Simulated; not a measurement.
**Two states of NaFeO$_{2}$**

```xyz
16
Lattice="5.6780 0.0000 0.0000 0.0000 7.1436 0.0000 0.0000 0.0000 5.3827" Properties=species:S:1:pos:R:3 pbc="T T T"
Fe    0.3520    0.9287    0.0000
Fe    5.3260    6.2149    2.6914
Fe    2.4870    4.5005    2.6914
Fe    3.1911    2.6431    0.0000
Na    2.3621    1.0787    2.6321
Na    3.3160    6.0649    5.3235
Na    0.4770    4.6505    5.3235
Na    5.2011    2.4931    2.6321
O     0.2442    0.6001    1.8247
O     5.4339    6.5435    4.5161
O     2.5949    4.1719    4.5161
O     3.0832    2.9717    1.8247
O     2.1577    1.0930    4.9898
O     3.5204    6.0506    2.2984
O     0.6814    4.6648    2.2984
O     4.9967    2.4788    4.9898
```

The numbers come from plane-wave PAW DFT: PBE, 420 eV, 3×3×4 Γ-centred k points, fermi-dirac occupations (width 0.1 eV). Nothing was relaxed.

State A: Fe1 up, Fe2 down, Fe3 up, Fe4 down (collinear spin). State B: Fe1 up, Fe2 up, Fe3 up, Fe4 down, O9 up, O10 up, O14 up, O15 up (collinear spin).

**Question.** Compare the two self-consistent states.

**Answer.** State A is lower by 79.8 meV an atom at zero smearing; in free energy at this smearing B lies +78.5 meV an atom from A.

```json
{"state": "A", "free energy (meV/atom)": "0.0", "largest moment in a small sphere (μB)": "3.22", "net moment (μB/cell)": "0.00", "gap on mesh (eV)": "1.58", "pressure (GPa)": "1.1", "largest force (eV/Å)": "0.76"}
{"state": "B", "free energy (meV/atom)": "78.5", "largest moment in a small sphere (μB)": "3.52", "net moment (μB/cell)": "9.91", "gap on mesh (eV)": "0.47", "pressure (GPa)": "3.5", "largest force (eV/Å)": "0.95"}
```

Origin: a database entry at a rescaled volume. Caveats: an odd or shifted mesh can miss the band edges, so this level's true gap may be smaller; gaps of Fe, Co and Ni magnets come out low on these datasets.

Of two timed runs behind this (inputs of 16 atoms), the shorter needed 1.7 min of wall time and the longer 1.8 min, on 2 threads (processor not recorded). The program was a development build.
